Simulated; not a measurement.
# Calculated electrostatic potentials at the F nuclei for BaF2

Cell: a computed structure from the Materials Project (it need not be an observed phase).

Space group Pnma (No. 62); a = 6.7135, b = 4.0526, c = 7.9785 Å.

```csv
site,Wyckoff,site symmetry,x,y,z
Ba,4c,.m.,0.2492,0.7500,0.1168
F5,4c,.m.,0.0304,0.2500,0.3296
F6,4c,.m.,0.6423,0.2500,0.5693
```

One atom of each set is listed.

Level of theory: DFT, r2SCAN, plane waves and PAW, scalar-relativistic, 500 eV cutoff, Γ-centred 3×5×3 k-points, Fermi–Dirac smearing 0.02 eV.

The potential at a nucleus is that of all electrons and the other nuclei. A higher potential binds the core electrons more strongly, so differences between sites of one element are the initial-state part of core-level shifts.

Problem. Rank the F sites by the potential at the nucleus, lowest first, and give each against the lowest.
A. F5: 5 Ba at 2.73–3.02 Å
B. F6: 4 Ba at 2.61–2.66 Å

Solution. A (0.00 V), B (0.22 V).

Time and hardware: the run behind this (12 atoms in its input) took 31 s of wall time on one thread of Arm Neoverse V2. The host was shared with other jobs. The program was a development build.
